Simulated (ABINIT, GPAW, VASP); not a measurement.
ReSbN: 3 runs at one level of theory

```
CELL_PARAMETERS angstrom
3.43212 0.00000 0.00000
0.00000 3.43212 0.00000
0.00000 0.00000 8.59263
ATOMIC_POSITIONS crystal
Re 0.99902 0.50706 0.87318
Re 0.49709 0.00627 0.12769
Sb 0.99849 0.48952 0.33167
Sb 0.50101 0.00312 0.66386
N 0.01603 0.99082 0.00181
N 0.49072 0.49860 0.99644
```

The cell comes from a database or a generator and needn't be the stable form of this composition.

Atoms were shifted at random by some hundredths of an Å from the given cell, which wasn't relaxed again for these runs.

Alike in all runs: task single point; functional PBE; k mesh 8 × 8 × 3; occupations fermi-dirac, width 0.05 eV; no spin polarisation; no spin-orbit coupling. Pressure is positive in compression and, in plane waves, holds the error of the finite cutoff.

```json
{"program and potentials": "VASP, PBE PAW files N, Re, Sb, 520 eV", "plane-wave cutoff (eV)": "520", "notes": "5.67 valence electrons an atom on average", "pressure (GPa)": "0.15", "largest force (eV/Å)": "1.774"}
{"program and potentials": "GPAW, GPAW PAW data sets (gpaw-data 1.2.1)", "plane-wave cutoff (eV)": "800", "notes": "11 valence electrons an atom on average", "pressure (GPa)": "-1.73", "largest force (eV/Å)": "1.673"}
{"program and potentials": "ABINIT, JTH PAW PBE v2.0", "plane-wave cutoff (eV)": "707", "notes": "11.67 valence electrons an atom on average", "pressure (GPa)": "-1.29", "largest force (eV/Å)": "1.691"}
```

Force on atom 5 (N), eV/Å:

```
                    program and potentials       x      y       z
     VASP, PBE PAW files N, Re, Sb, 520 eV  -1.424  1.030  -0.243
GPAW, GPAW PAW data sets (gpaw-data 1.2.1)  -1.345  0.970  -0.224
                  ABINIT, JTH PAW PBE v2.0  -1.359  0.980  -0.228
```

The pressure spans -1.73 (GPAW, GPAW PAW data sets (gpaw-data 1.2.1)) to 0.15 GPa (VASP, PBE PAW files N, Re, Sb, 520 eV).

The functional is the same throughout but for its coding, so the spread measures potentials, basis and numerics; runs on potential files found faulty are left out.

Wall-clock times with 6 atoms in the input: PBE single point in GPAW, 8.7 min on one thread of Intel Xeon at 2.6 GHz (Ice Lake). The hosts were shared with other jobs.
